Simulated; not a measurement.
Sensitivity of the gradients in K₂CO₃ to the input

This input was run with an electronic-structure code:

```yaml
crystal:
  lattice:
    - [5.7421280225, 0.0, 0.0]
    - [-2.8710640113, 4.9728287393, 0.0]
    - [0.0, 0.0, 6.81586195]
  atoms:
    - { symbol: K, position: [0.6666666667, 0.3333333333, 0.75] }
    - { symbol: K, position: [0.3333333333, 0.6666666667, 0.25] }
    - { symbol: K, position: [0.0, 0.0, 0.5] }
    - { symbol: K, position: [0.0, 0.0, 0.0] }
    - { symbol: C, position: [0.3333333333, 0.6666666667, 0.75] }
    - { symbol: C, position: [0.6666666667, 0.3333333333, 0.25] }
    - { symbol: O, position: [0.5943483521, 0.797174176, 0.75] }
    - { symbol: O, position: [0.4056516479, 0.202825824, 0.25] }
    - { symbol: O, position: [0.797174176, 0.5943483521, 0.25] }
    - { symbol: O, position: [0.202825824, 0.797174176, 0.75] }
    - { symbol: O, position: [0.202825824, 0.4056516479, 0.75] }
    - { symbol: O, position: [0.797174176, 0.202825824, 0.25] }
kpoints:
  mp_grid: { grid: [4, 4, 3] }
scf:
  occupations: { method: fermi_dirac, width: 0.02 }
  mixing: { algorithm: anderson, beta: 0.1, ndim: 8 }
hamiltonian:
  xc: pbe
  pseudopotentials: { kind: paw }
output:
  forces: true
  stress: true
  populations: true
  efg:
    quadrupole_moments_barn: { K: 0.0603, O: -0.02558 }
    contact_densities: true
basis:
  ecutwfc: "36.7 Ry"
```

It converged. Of its output the block on the nuclei alone is shown, without the SCF iterations, energies, forces and stress (one atom of each set):

```
--- PAW observables at the nuclei: V_zz in 10²¹ V/m², potentials from the cell's mean, atoms counted from 1 ---
  atom   1  K  V_zz =    +4.327782   η = 0.0000   by run symmetry: allowed   C_q = +6.3101 MHz
            electrostatic potential = -2063.703125 V   contact ρ = 34766.714251 e/Å³
  atom   3  K  V_zz =    -0.490602   η = 0.0000   by run symmetry: allowed   C_q = -0.7153 MHz
            electrostatic potential = -2064.550495 V   contact ρ = 34767.071074 e/Å³
  atom   5  C  V_zz =    +2.632892   η = 0.0000   by run symmetry: allowed
            electrostatic potential = -408.259081 V   contact ρ = 867.235831 e/Å³
  atom   7  O  V_zz =   -11.669521   η = 0.9916   by run symmetry: allowed   C_q = +7.2179 MHz
            electrostatic potential = -619.513439 V   contact ρ = 2156.573365 e/Å³
```

Problem. Can these gradients be trusted, and how do they compare with a run on standard settings?

Solution. They agree with the standard run. Against the standard input the change is `basis.ecutwfc`: not typed → 36.7 Ry; `scf.mixing.algorithm`: not typed → anderson; `scf.mixing.beta`: not typed → 0.1; `scf.mixing.ndim`: not typed → 8. A site carries the number of its first atom; V_zz in 10²¹ V/m².

```json
{"site": "K1", "V_zz standard": "4.33", "η standard": "0.00", "V_zz here": "4.33", "η here": "0.00"}
{"site": "K3", "V_zz standard": "-0.49", "η standard": "0.00", "V_zz here": "-0.49", "η here": "0.00"}
{"site": "C", "V_zz standard": "2.62", "η standard": "0.00", "V_zz here": "2.63", "η here": "0.00"}
{"site": "O", "V_zz standard": "-11.64", "η standard": "0.99", "V_zz here": "-11.67", "η here": "0.99"}
```

No V_zz moves by more than 0.03.

Time and hardware: of two timed runs behind this (inputs of 12 atoms), the shorter took 10 s of wall time and the longer 13 s, on one thread of Arm Neoverse V1. Launch command: `dft run input.yaml --threads 1 --pin off --max-ram 3072MiB --backend cpu --events-out ev --progress --plain --runs-dir out`. The hosts were shared, so the times are rough. The program was a development build.
